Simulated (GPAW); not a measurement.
Crystal: TiSe2.

```xyz
3
Lattice="3.5360 0.0000 0.0000 -1.7680 3.0623 0.0000 0.0000 0.0000 6.0040" Properties=species:S:1:pos:R:3 pbc="T T T"
Se    1.7680    1.0208    4.4718
Se    0.0000    2.0415    1.5322
Ti    0.0000    0.0000    0.0000
```

* Program: GPAW 26.7.0
* Task: relaxation of cell and atoms
* Functional: M06-L
* Potentials or basis: GPAW PAW data sets (gpaw-data 1.2.1)
* Cutoff: 600 eV
* Basis: pw
* k mesh: 6 × 6 × 3
* Occupations: fermi-dirac, width 0.05 eV
* Spin: no spin polarisation

At the start: pressure 1.5 GPa; volume 21.67 Å³/atom.

Task: Where does the relaxation end?

Result: Over 7 steps the energy falls by 7.5 meV/atom and the volume is 21.78 Å³/atom (+0.5 %); space group P-3m1 (No. 164, to 0.05 Å).

The path:
| step | energy change (eV) | largest force (eV/Å) | pressure (GPa) | volume (Å³) |
| --- | --- | --- | --- | --- |
| 1 | 0.0000 | 0.3259 | 1.49 | 65.01 |
| 2 | -0.0069 | 0.2260 | 0.98 | 65.20 |
| 3 | -0.0169 | 0.0555 | -0.37 | 65.71 |
| 4 | -0.0176 | 0.0720 | -0.41 | 65.71 |
| 5 | -0.0218 | 0.1198 | -0.19 | 65.53 |
| 6 | -0.0220 | 0.0797 | 0.14 | 65.40 |
| 7 | -0.0224 | 0.0376 | 0.35 | 65.35 |

Final structure:
```
Se Ti
1.0
     3.50226    0.00000    0.00000
    -1.75113    3.03305    0.00000
     0.00000    0.00000    6.15246
Se Ti
2 1
Direct
  0.66667 0.33333 0.74309
  0.33333 0.66667 0.25691
  0.00000 0.00000 0.00000
```

Caveat: the real-space grid changes only in steps as the cell moves; the PAW data sets were made with another functional, which shifts forces and pressure a little.

The M06-L cell relaxation behind this (3 atoms in its input) took 22 min of wall time on one thread of Arm Neoverse V1. The host was shared with other jobs.
